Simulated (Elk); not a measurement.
Core levels of HoRh

```yaml
crystal:
  lattice:
    - [3.38800, 0.00000, 0.00000]
    - [0.00000, 3.38800, 0.00000]
    - [0.00000, 0.00000, 3.38800]
  atoms:
    - { symbol: Ho, position: [0.00000, 0.00000, 0.00000] }
    - { symbol: Rh, position: [0.50000, 0.50000, 0.50000] }
```

Atom numbers follow the list: Ho1, Rh2.

The geometry is COD entry 2310894, unchecked; take it as a test cell.

Where the f shell is localised, expect the real compound to differ from this run without U.

Runs of this kind can end on a higher state of the open shell or of the magnetic order, so this needn't be the ground state of the method.

Computed with DFT, PBE, all-electron APW+lo, Dirac cores, scalar-relativistic bands (Elk 11.2.3 with local patches).

The runs use a Γ-centred 9×9×9 k mesh, Fermi–Dirac smearing of 0.0544 eV, R·Kmax = 8 on the mean sphere radius, lmax = 10, spin-polarised from start moments Ho1 up, ending with a cell moment of 3.70 μB; no run of a second program bears this one out, and levels, gaps and moments can depend on Elk's basis and start.

Levels are Kohn–Sham eigenvalues in eV below the Fermi level. Cores are solved by the Dirac equation on point nuclei, without Breit or QED terms; the bands are scalar-relativistic. These are initial-state values: measured binding energies are usually larger (except deep s levels of the heaviest atoms), while splittings and shifts carry over better.

Rh2 (sphere radius 2.46 bohr, 43.71 e inside): 1s 23022.4, 2s 3333.2, 2p1/2 3085.8, 2p3/2 2941.1, 3s 591.99, 3p1/2 495.15, 3p3/2 470.26, 3d3/2 298.87, 3d5/2 293.96

Task: List the core levels of Ho1.

Result: 1s 55435.8, 2s 9266.3, 2p1/2 8818.6, 2p3/2 7961.6, 3s 2069.1, 3p1/2 1873.36, 3p3/2 1694.37, 3d3/2 1359.17, 3d5/2 1320.07, 4s 407.78, 4p1/2 330.06, 4p3/2 289.82, 4d3/2 161.93, 4d5/2 154.61.

Task: What are the spin–orbit splittings of the core shells of Rh2?

Result: 2p 144.7 eV, 3p 24.9 eV, 3d 4.9 eV.

Time and hardware: the Elk run behind this (2 atoms in its input) took 5.3 min (wall time) on one thread (processor not recorded).
